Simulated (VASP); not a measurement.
Crystal: TiPbO3.

```
Pb Ti O
1.0
     3.96905    0.00000    0.00000
     0.00000    3.96905    0.00000
     0.00000    0.00000    3.96905
Pb Ti O
1 1 3
Direct
  0.00000 0.00000 0.00000
  0.50000 0.50000 0.50000
  0.00000 0.50000 0.50000
  0.50000 0.50000 0.00000
  0.50000 0.00000 0.50000
```

Measurements of this composition are mostly on another form, of space group No. 99.

Program: VASP 6.6.1. Alike in all runs: potentials or basis VASP PAW PBE potentials, release 64 (Pb_d, Ti_sv, O); no spin polarisation; cell as given; k mesh 7 × 7 × 7; cutoff (eV) 520.

**Question.** Order these runs on this cell by their pressure, lowest first.
A. level PBE; smearing gaussian 0.012 eV
B. level TPSS; smearing fermi-dirac 0.05 eV
C. level MS2; smearing fermi-dirac 0.05 eV

**Answer.** C (-4.6 GPa), B (-2.5 GPa), A (-0.2 GPa).

Caveats: the PAW data sets were made with another functional, which shifts forces and pressure a little (some runs).

Timing: 3 timed runs behind this (inputs of 5 atoms) took 85 s to 5.3 min of wall time each, on one MPI rank of Intel Xeon Platinum 8488C (Sapphire Rapids). The hosts were shared with other jobs.
